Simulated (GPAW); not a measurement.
TeRh in GPAW: convergence with smearing width (eV)

Input of the first run (smearing width (eV) 0.5); the others differ in this setting and in those tied to it:

Contents of run.py:

```python
from ase.dft.bandgap import bandgap
from ase.io import read, write
from ase.units import GPa
from gpaw import GPAW, PW

atoms = read('TeRh.xyz')

calc = GPAW(mode=PW(600),
            xc='LDA',
            kpts={'size': (5, 5, 3), 'gamma': True},
            occupations={'name': 'marzari-vanderbilt', 'width': 0.5},
            nbands=38,
            convergence={'density': 1e-05, 'energy': 1e-05},
            maxiter=100,
            txt='gpaw.txt')
atoms.calc = calc
energy = atoms.get_potential_energy()
forces = atoms.get_forces()
stress = atoms.get_stress()
calc.write('gs.gpw')
write('result.traj', atoms)
print(f'Energy: {energy:.6f} eV')
print('Forces (eV/A):')
print(forces.round(4))
print('Stress (GPa):', (stress / GPa).round(3))
print('Fermi level:', round(calc.get_fermi_level(), 4), 'eV')
print(f'Gap: {bandgap(calc)[0]:.4f} eV, direct: {bandgap(calc, direct=True)[0]:.4f} eV')
```

Contents of TeRh.xyz:

```xyz
4
Lattice="3.9900000000 0.0000000000 0.0000000000 -1.9950000000 3.4554413611 0.0000000000 0.0000000000 0.0000000000 5.6600000000" Properties=species:S:1:pos:R:3 pbc="T T T"
Te     1.9950000002      1.1518137869      4.2450000000
Te    -0.0000000002      2.3036275742      1.4150000000
Rh     0.0000000000      0.0000000000      2.8300000000
Rh     0.0000000000      0.0000000000      0.0000000000
```

Potentials or basis: the program's PAW data sets (release 1.2.1) made for this functional, pw.

Launch:

```sh
$ OMP_NUM_THREADS=1 python run.py
```

Hardware: 1 thread of Arm Neoverse V1, on a shared host.

Question: The values tried are 0.5, 0.3, 0.2, 0.15, 0.1, 0.05, 0.025, 0.01, loosest first. From which on does the energy stay within 1 meV/atom of the tightest run that finished?

Answer: From 0.2 on.

| smearing width (eV) | energy less the tightest run, at zero smearing (meV/atom) | pressure (GPa) | SCF cycles | CPU time (s) | peak memory (GiB) |
| --- | --- | --- | --- | --- | --- |
| 0.5 | -3.72 | -3.44 | 14 | 33 | 0.18 |
| 0.3 | -2.14 | -3.37 | 14 | 33 | 0.18 |
| 0.2 | -0.70 | -3.35 | 14 | 33 | 0.18 |
| 0.15 | -0.03 | -3.32 | 14 | 33 | 0.18 |
| 0.1 | 0.27 | -3.30 | 14 | 33 | 0.18 |
| 0.05 | -0.16 | -3.27 | 15 | 34 | 0.18 |
| 0.025 | -0.12 | -3.13 | 15 | 35 | 0.18 |
| 0.01 | 0.00 | -3.10 | 16 | 36 | 0.18 |

Against the tightest run, the pressure stays within 0.1 GPa from 0.025 on. Narrower smearing needs a denser k mesh, so at a fixed mesh the narrowest width isn't the most accurate. The tightest run that finished is the yardstick and may itself not be fully converged.

Caveat, for the tightest run too: the k mesh is coarse (spacing up to 0.37 Å⁻¹), so the values aren't converged; this smearing can pin the Fermi level at a band edge. Spin-orbit coupling is left out, which matters for the levels of Te.
